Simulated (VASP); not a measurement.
Crystal: ScGe.

```
Ge Sc
1.0
     2.00485   -5.05084    0.00000
     2.00485    5.05084    0.00000
     0.00000    0.00000    3.77495
Ge Sc
2 2
Direct
  0.41049 0.58951 0.75000
  0.58951 0.41049 0.25000
  0.13699 0.86301 0.75000
  0.86301 0.13699 0.25000
```

The cell comes from a database or a generator and needn't be the stable form of this composition.

```yaml
Program: VASP 6.6.1
Task: relaxation of cell and atoms
Functional: PBEsol
Potentials_or_basis: VASP PAW PBE potentials, release 64 (Ge_d, Sc_sv)
Cutoff: 600 eV
k_mesh: 5 × 5 × 5
Occupations: fermi-dirac, width 0.05 eV
Spin: no spin polarisation
```

At the start: pressure -2.5 GPa; volume 19.11 Å³/atom.

Question: How do energy, volume and symmetry change on relaxing?

Answer: Over 8 steps the energy falls by 4.4 meV/atom and the volume is 18.60 Å³/atom (-2.7 %); space group Cmcm (No. 63, to 0.05 Å).

Step by step:
```csv
step,energy change (eV),largest force (eV/Å),pressure (GPa),volume (Å³)
1,0.0000,0.0820,-2.51,76.45
2,-0.0107,0.0183,1.71,73.18
3,-0.0171,0.0391,0.05,74.39
4,-0.0170,0.0400,-0.04,74.43
5,-0.0174,0.0277,-0.04,74.45
6,-0.0174,0.0187,-0.04,74.46
7,-0.0174,0.0176,-0.05,74.47
8,-0.0175,0.0065,0.04,74.40
```

Final structure:
```
Ge Sc
1.0
     1.98167   -4.99723    0.00000
     1.98167    4.99723    0.00000
     0.00000    0.00000    3.75653
Ge Sc
2 2
Direct
  0.41044 0.58956 0.75000
  0.58956 0.41044 0.25000
  0.13633 0.86367 0.75000
  0.86367 0.13633 0.25000
```

Caveat: the PAW data sets were made with another functional, which shifts forces and pressure a little.

Run time: the PBEsol cell relaxation behind this (4 atoms in its input) took 10 min of wall time on one MPI rank of Intel Xeon Platinum 8259CL (Skylake/Cascade Lake). Launch command: `mpirun -np 1 vasp_std > vasp.out`. The host was shared, so the time is rough.
